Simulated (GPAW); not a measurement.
# CsPbCl3 (Pm-3m) in GPAW: a series of runs

One crystal, CsPbCl3, is run at these levels: PBEsol, PBEsol+D3, PBEsol+D3(BJ); tasks: relaxation of cell and atoms.

All numbers are computed with GPAW 26.7.0; they aren't measurements. Logs are shortened: lines on timing, memory, paths and dates and some standing lists are left out, and cuts for length are marked. The log counts tension as positive stress, the text compression.

## Step 1: Starting point

It takes space group Pm-3m (No. 221, cubic). Conventional cell: a = 5.605 Å, b = 5.605 Å, c = 5.605 Å, α = 90.00°, β = 90.00°, γ = 90.00°. Pb (site symmetry m-3m) is surrounded by 6 Cl at 2.80 Å. Cs (site symmetry m-3m) has 12 Cl at 3.96 Å as nearest neighbours. Around Cl (site symmetry 4/mmm) lie 2 Pb at 2.80 Å.

## Step 2: Relaxation of cell and atoms, PBEsol

File run.py:

```python
from ase import Atoms
from ase.filters import FrechetCellFilter
from ase.io import write
from ase.optimize import BFGS
from gpaw import GPAW, PW, setup_paths

setup_paths.insert(0, '.')

atoms = Atoms(['Pb', 'Cs', 'Cl', 'Cl', 'Cl'],
              cell=[[5.605, 0.0, 0.0],
                    [0.0, 5.605, 0.0],
                    [0.0, 0.0, 5.605]],
              scaled_positions=[[0.5, 0.5, 0.5],
                                [0.0, 0.0, 0.0],
                                [0.5, 0.0, 0.5],
                                [0.0, 0.5, 0.5],
                                [0.5, 0.5, 0.0]],
              pbc=True)

calc = GPAW(mode=PW(600),
            xc='PBEsol',
            kpts={'size': (5, 5, 5), 'gamma': True},
            occupations={'name': 'fermi-dirac', 'width': 0.05},
            nbands=37,
            convergence={'density': 1e-05, 'forces': 0.0001},
            maxiter=150,
            txt='gpaw.txt')
atoms.calc = calc
opt = BFGS(FrechetCellFilter(atoms), trajectory='relax.traj', logfile='-')
done = opt.run(fmax=0.02, steps=60)
calc.write('gs.gpw')
write('result.traj', atoms)
print('Converged:', done)
print('Cell:', atoms.cell.cellpar().round(4))
print('Volume:', round(atoms.get_volume(), 4))
print(atoms.get_scaled_positions().round(5))
```

Potentials or basis: PAW data sets generated in the run's folder for this functional, pw.

Launch:

```
$ gpaw-setup -f PBEsol Cl Cs Pb
$ OMP_NUM_THREADS=1 python run.py
```

gpaw.txt:

```text
__  _  _
 | _ |_)|_||  |
 |__||  | ||/\| - 26.7.0

Input parameters:
  mode=PW(ecut=600.0),
  convergence={'density': 1e-05, 'forces': 0.0001},
  kpts=MonkhorstPack(size=(5, 5, 5), gamma=True),
  maxiter=150,
  nbands=37,
  occupations=Occupations(name='fermi-dirac', width=0.05),
  xc=XC(name='PBEsol')

Diagonalizing LCAO Hamiltonian
Converting LCAO to pw mode
    .-------------.
   /|             |
  / |             |
 *  |             |
 |  |             |
 | Cl    Pb       |
 |  |   Cl        |
 |  .-------------.
 | /     Cl      /
 |/             /
 Cs------------*

Atoms  # Å, Bohr magnetons
|   | symbol |        x |        y |        z |    initial magnetic moments |
|---|--------|----------|----------|----------|-----------------------------|
| 0 |     Pb | 2.802500 | 2.802500 | 2.802500 | ( 0.0000,  0.0000,  0.0000) |
| 1 |     Cs | 0.000000 | 0.000000 | 0.000000 | ( 0.0000,  0.0000,  0.0000) |
| 2 |     Cl | 2.802500 | 0.000000 | 2.802500 | ( 0.0000,  0.0000,  0.0000) |
| 3 |     Cl | 0.000000 | 2.802500 | 2.802500 | ( 0.0000,  0.0000,  0.0000) |
| 4 |     Cl | 2.802500 | 2.802500 | 0.000000 | ( 0.0000,  0.0000,  0.0000) |

Unit cell  # Å
| periodic |        x |        y |        z |  lengths |    angles |
|----------|----------|----------|----------|----------|-----------|
|      yes | 5.605000 | 0.000000 | 0.000000 | 5.605000 | 90.000000 |
|      yes | 0.000000 | 5.605000 | 0.000000 | 5.605000 | 90.000000 |
|      yes | 0.000000 | 0.000000 | 5.605000 | 5.605000 | 90.000000 |

Number of symmetries: 48
Symmetry operations  # r_c * U_cc + t_c -> r_c
|    | kind |            matrix            |
|----|------|------------------------------|
|  0 |  E   |  1, 0, 0,  0, 1, 0,  0, 0, 1 |
|  1 |  σ   |  1, 0, 0,  0, 1, 0,  0, 0,-1 |
|  2 |  σ   |  1, 0, 0,  0, 0, 1,  0, 1, 0 |
|  3 |  C4  |  1, 0, 0,  0, 0, 1,  0,-1, 0 |
|  4 |  C4  |  1, 0, 0,  0, 0,-1,  0, 1, 0 |
|  5 |  σ   |  1, 0, 0,  0, 0,-1,  0,-1, 0 |
|  6 |  σ   |  1, 0, 0,  0,-1, 0,  0, 0, 1 |
|  7 |  C2  |  1, 0, 0,  0,-1, 0,  0, 0,-1 |
|  8 |  σ   |  0, 1, 0,  1, 0, 0,  0, 0, 1 |
|  9 |  C2  |  0, 1, 0,  1, 0, 0,  0, 0,-1 |
| 10 |  C3  |  0, 1, 0,  0, 0, 1,  1, 0, 0 |
| 11 |  S6  |  0, 1, 0,  0, 0, 1, -1, 0, 0 |
| 12 |  S6  |  0, 1, 0,  0, 0,-1,  1, 0, 0 |
| 13 |  C3  |  0, 1, 0,  0, 0,-1, -1, 0, 0 |
| 14 |  C4  |  0, 1, 0, -1, 0, 0,  0, 0, 1 |
| 15 |  S4  |  0, 1, 0, -1, 0, 0,  0, 0,-1 |
| 16 |  C3  |  0, 0, 1,  1, 0, 0,  0, 1, 0 |
| 17 |  S6  |  0, 0, 1,  1, 0, 0,  0,-1, 0 |
| 18 |  σ   |  0, 0, 1,  0, 1, 0,  1, 0, 0 |
| 19 |  C4  |  0, 0, 1,  0, 1, 0, -1, 0, 0 |
| 20 |  C2  |  0, 0, 1,  0,-1, 0,  1, 0, 0 |
| 21 |  S4  |  0, 0, 1,  0,-1, 0, -1, 0, 0 |
| 22 |  S6  |  0, 0, 1, -1, 0, 0,  0, 1, 0 |
| 23 |  C3  |  0, 0, 1, -1, 0, 0,  0,-1, 0 |
| 24 |  S6  |  0, 0,-1,  1, 0, 0,  0, 1, 0 |
| 25 |  C3  |  0, 0,-1,  1, 0, 0,  0,-1, 0 |
| 26 |  C4  |  0, 0,-1,  0, 1, 0,  1, 0, 0 |
| 27 |  σ   |  0, 0,-1,  0, 1, 0, -1, 0, 0 |
| 28 |  S4  |  0, 0,-1,  0,-1, 0,  1, 0, 0 |
| 29 |  C2  |  0, 0,-1,  0,-1, 0, -1, 0, 0 |
| 30 |  C3  |  0, 0,-1, -1, 0, 0,  0, 1, 0 |
| 31 |  S6  |  0, 0,-1, -1, 0, 0,  0,-1, 0 |
| 32 |  C4  |  0,-1, 0,  1, 0, 0,  0, 0, 1 |
| 33 |  S4  |  0,-1, 0,  1, 0, 0,  0, 0,-1 |
| 34 |  S6  |  0,-1, 0,  0, 0, 1,  1, 0, 0 |
| 35 |  C3  |  0,-1, 0,  0, 0, 1, -1, 0, 0 |
| 36 |  C3  |  0,-1, 0,  0, 0,-1,  1, 0, 0 |
| 37 |  S6  |  0,-1, 0,  0, 0,-1, -1, 0, 0 |
| 38 |  σ   |  0,-1, 0, -1, 0, 0,  0, 0, 1 |
| 39 |  C2  |  0,-1, 0, -1, 0, 0,  0, 0,-1 |
| 40 |  σ   | -1, 0, 0,  0, 1, 0,  0, 0, 1 |
| 41 |  C2  | -1, 0, 0,  0, 1, 0,  0, 0,-1 |
| 42 |  C2  | -1, 0, 0,  0, 0, 1,  0, 1, 0 |
| 43 |  S4  | -1, 0, 0,  0, 0, 1,  0,-1, 0 |
| 44 |  S4  | -1, 0, 0,  0, 0,-1,  0, 1, 0 |
| 45 |  C2  | -1, 0, 0,  0, 0,-1,  0,-1, 0 |
| 46 |  C2  | -1, 0, 0,  0,-1, 0,  0, 0, 1 |
| 47 |  i   | -1, 0, 0,  0,-1, 0,  0, 0,-1 |

BZ-sampling:
  Number of BZ points: 125
  Number of IBZ points: 10

  Monkhorst-Pack size: [5, 5, 5]
  Monkhorst-Pack shift: [0, 0, 0]

K-points  # in reciprocal-cell coordinates
|   |                                coordinates |     weight |
|---|--------------------------------------------|------------|
| 0 | (  0.00000000,   0.00000000,   0.00000000) | 0.00800000 |
| 1 | (  0.20000000,   0.00000000,   0.00000000) | 0.04800000 |
| 2 | (  0.20000000,   0.20000000,   0.00000000) | 0.09600000 |
| 3 | (  0.20000000,   0.20000000,   0.20000000) | 0.06400000 |
| 4 | (  0.40000000,   0.00000000,   0.00000000) | 0.04800000 |
| 5 | (  0.40000000,   0.20000000,   0.00000000) | 0.19200000 |
| 6 | (  0.40000000,   0.20000000,   0.20000000) | 0.19200000 |
| 7 | (  0.40000000,   0.40000000,   0.00000000) | 0.09600000 |
| 8 | (  0.40000000,   0.40000000,   0.20000000) | 0.19200000 |
| 9 | (  0.40000000,   0.40000000,   0.40000000) | 0.06400000 |

Plane wave coefficients: 5896
Cutoff: 600.0 eV

Spin-components: 1 (collinear spins)
Bands:           37
Projectors:      26
Spin-degeneracy: 2
Datatype:        complex128

Parallelization:
  kpt:    1
  domain: 1
  band:   1

Density:
  Valence electrons: 44.0
  Components: 1
  Grid points: [32 32 32]
  Charge: 0.0  # |e|

Potential:
  Grid points: [32 32 32]

species:
  Pb:
    name:    Lead
    Z:       82.0
    valence: 14
    core:    68
    charge:  0.0  # [|e|]
    compensation charges:
      type: gauss
      rc: 0.38  # [Å]
      lmax: 2
    cutoffs:
      filter: 2.36  # [Å]
      core: 2.43  # [Å]
    projectors
    | kind |    occ | energy [eV] | rcut [Å] |
    |------|--------|-------------|----------|
    |   6s |  2.000 |     -12.024 |    1.259 |
    |   6p |  2.000 |      -3.525 |    1.275 |
    |   5d | 10.000 |     -21.194 |    1.217 |
    |    s |        |      15.187 |    1.259 |
    |    p |        |      23.686 |    1.275 |
    |    d |        |       6.017 |    1.217 |

    Using partial waves for Pb as LCAO basis

  Cs:
    name:    Caesium
    Z:       55.0
    valence: 9
    core:    46
    charge:  0.0  # [|e|]
    compensation charges:
      type: gauss
      rc: 0.33  # [Å]
      lmax: 2
    cutoffs:
      filter: 2.06  # [Å]
      core: 2.51  # [Å]
    projectors
    | kind |    occ | energy [eV] | rcut [Å] |
    |------|--------|-------------|----------|
    |   5s |  2.000 |     -26.762 |    1.164 |
    |   6s |  1.000 |      -2.083 |    1.164 |
    |   5p |  6.000 |     -13.550 |    1.058 |
    |    p |        |      13.661 |    1.058 |
    |    d |        |       0.000 |    1.058 |

    Using partial waves for Cs as LCAO basis

  Cl:
    name:    Chlorine
    Z:       17.0
    valence: 7
    core:    10
    charge:  0.0  # [|e|]
    compensation charges:
      type: gauss
      rc: 0.25  # [Å]
      lmax: 2
    cutoffs:
      filter: 1.40  # [Å]
      core: 1.49  # [Å]
    projectors
    | kind |    occ | energy [eV] | rcut [Å] |
    |------|--------|-------------|----------|
    |   3s |  2.000 |     -20.615 |    0.794 |
    |   3p |  5.000 |      -8.561 |    0.794 |
    |    s |        |       6.597 |    0.794 |
    |    p |        |      18.651 |    0.794 |
    |    d |        |       0.000 |    0.794 |

    Using partial waves for Cl as LCAO basis

Reference energy: -816446.376281  # eV

eigensolver:
  PPCG
  Converge bands: occupied
  niter=2

density mixing:
  MSR1-Mixer
  Pratt-step length: 0.05
  Maximum mixing coefficient: 0.75
  Old densities: 10
  SVD Regularization: 0.005
  Good broyden scale: 1.0
  Trust region scale: 1.0
  Backstep threshold: 4.0
  History deletion threshold: 6.0
  Fourier metric: weight=20.0, sigma=0.015

occupation numbers:
  Fermi-Dirac:
    width: 0.0500  # eV

poisson solver:
  ecut: 4800.0  # eV

xc functional:
  name: PBEsol with 2 nearest neighbor stencil

convergence criteria:
- Maximum integral of absolute [dens]ity change: 1e-05 electrons / valence electron
- Maximum change in the atomic [forces] across last 2 cycles: 0.0001 eV/Ang OR
Maximum error relative to the maximum force is below inf
- Maximum [total energy] change in last 3 cyles: 0.0005 eV / valence electron
- Maximum integral of absolute [eigenst]ate change: 4e-08 eV^2 / valence electron
maximum number of iterations: 150

SCF iterations
|iter     | |      energy | eigst |  dens |force |
|---------|-|-------------|-------|-------|------|
|iter:   1| |  -19.141151 | -0.05 |       |      |
|iter:   2| |  -19.051389 | -1.72 | -1.27 |      |
|iter:   3| |  -18.540234 | -1.83 | -1.32 |      |
|iter:   4| |  -18.524243 | -3.07 | -1.78 |      |
|iter:   5| |  -18.526459c| -4.12 | -2.24 |      |
|iter:   6| |  -18.526723c| -4.96 | -2.92 |      |
|iter:   7| |  -18.526741c| -6.20 | -3.54 |      |
|iter:   8| |  -18.526745c| -7.11 | -3.98 |      |
|iter:   9| |  -18.526745c| -7.47c| -4.84 |      |
|iter:  10| |  -18.526745c| -8.05c| -5.51c|      |
|iter:  11| |  -18.526745c| -8.65c| -5.98c|-22.24c|

Converged in 11 steps
Energy contributions relative to reference atoms: (reference = -816446.376281)

Energy contributions:
  Kinetic:          26.250391
  Coulomb:         -27.302392
  Zero:             -0.012423
  External:          0.000000
  Xc:              -17.462321
  Entropy:          -0.000000
  Spinorbit:         0.000000
  ----------------------------
  Free energy:     -18.526745
  Extrapolated:    -18.526745

dipole moment: (-52.530260, -52.530260, -52.530260)  # |e|*Ang

Fermi level: 4.038
Eigenvalues  # (at kpt = [0.000, 0.000, 0.000])
| band index |      eig [eV] | occ [0-2] |
|------------|---------------|-----------|
|          0 |       -18.374 |     2.000 |
|        ... |               |           |
|         14 |        -1.776 |     2.000 |
|         15 |        -1.776 |     2.000 |
|         16 |         0.311 |     2.000 |
|         17 |         0.311 |     2.000 |
|         18 |         0.311 |     2.000 |
|         19 |         0.418 |     2.000 |
|         20 |         0.418 |     2.000 |
|         21 |         0.418 |     2.000 |
|         22 |         6.166 |     0.000 |
|         23 |         7.155 |     0.000 |
|         24 |         7.155 |     0.000 |
|         25 |         8.045 |     0.000 |
|         26 |         8.045 |     0.000 |
|         27 |         8.045 |     0.000 |
|         28 |         9.033 |     0.000 |
|         29 |         9.033 |     0.000 |
|        ... |               |           |
|         36 |        13.500 |     0.000 |

Gap: 2.806 eV
Transition (v -> c):
  (s=0, k=9, n=21, [0.40, 0.40, 0.40]) -> (s=0, k=9, n=22, [0.40, 0.40, 0.40])
No difference between direct/indirect transitions

Stress tensor  # eV/Ang^3
|         x |         y |         z |
|-----------|-----------|-----------|
| -0.000099 |  0.000000 |  0.000000 |
|  0.000000 | -0.000099 |  0.000000 |
|  0.000000 |  0.000000 | -0.000099 |

Forces  # eV/Ang
|        x |        y |        z |
|----------|----------|----------|
| -0.00000 |  0.00000 |  0.00000 |  # Pb   0
| -0.00000 | -0.00000 | -0.00000 |  # Cs   1
|  0.00000 | -0.00000 | -0.00000 |  # Cl   2
| -0.00000 |  0.00000 |  0.00000 |  # Cl   3
| -0.00000 | -0.00000 |  0.00000 |  # Cl   4

# Writing to gs.gpw (mode='')
```

It took 73 s on 1 thread of Intel Xeon at 2.50GHz (Skylake/Cascade Lake), shared host; peak memory 0.24 GiB.

Results:

```
Free energy             : -18.5267 eV
Pressure after relaxing : 0.0 GPa
Band gap on the k mesh  : 2.81 eV, direct
```

Final structure:
```
Pb Cs Cl
1.0
     5.60500    0.00000    0.00000
     0.00000    5.60500    0.00000
     0.00000    0.00000    5.60500
Pb Cs Cl
1 1 3
Direct
  0.50000 0.50000 0.50000
  0.00000 0.00000 0.00000
  0.50000 0.00000 0.50000
  0.00000 0.50000 0.50000
  0.50000 0.50000 0.00000
```

Levels at points of the mesh, in eV from the valence-band top:
```csv
k point,band 19,band 20,band 21,band 22,band 23,band 24,band 25,band 26
"(0.00, 0.00, 0.00)",-2.05,-1.94,-1.94,-1.94,3.81,4.80,4.80,5.69
```

Caveat: the relaxation stopped at its first step, so nothing moved; the real-space grid changes only in steps as the cell moves; spin-orbit coupling is left out, which as a rule narrows the gap of such compounds by several tenths of an eV; an odd mesh through Γ misses points on the zone boundary, where band edges often lie.

(Continued in part 2 of 2.)
